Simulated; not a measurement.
The system is Tc.

```xyz
4
Lattice="2.7394 0.0000 0.0000 -1.3697 2.3724 0.0000 0.0000 0.0000 8.7697" Properties=species:S:1:pos:R:3 pbc="T T T"
Tc    1.3697    0.7908    6.5773
Tc    0.0000    0.0000    4.3848
Tc    0.0000    1.5816    2.1924
Tc    0.0000    0.0000    0.0000
```

Base run:

| Item | Value |
| --- | --- |
| Program | unnamed code |
| Functional | r2SCAN |
| Potentials or basis | all-electron LAPW, scalar-relativistic |
| Cutoff | 243 eV |
| Density cutoff | 974 eV |
| Basis error allowed | 0.002 eV/atom |
| k mesh | 11 × 11 × 3 |
| Occupations | fermi-dirac, width 0.05 eV |
| Spin | no spin polarisation |

Its results: pressure -0.8 GPa.

**Question.** After a change of settings the same cell gave: pressure -5.3 GPa. Which change was it?
A. functional from r2SCAN to PBE; basis error allowed from 0.002 eV/atom to 0.001 eV/atom
B. functional from r2SCAN to PBEsol
C. functional from r2SCAN to LDA
D. functional from r2SCAN to PBE

**Answer.** B.

Not every run made on this cell is shown here.

Cost: 6 timed runs behind this (inputs of 4 atoms) needed 44 to 72 s of wall time each (median 64 s), on 2 threads of Arm Neoverse N1 or Intel Xeon at 2.5 GHz (Skylake/Cascade Lake). The hosts were shared, and the program was a development build.
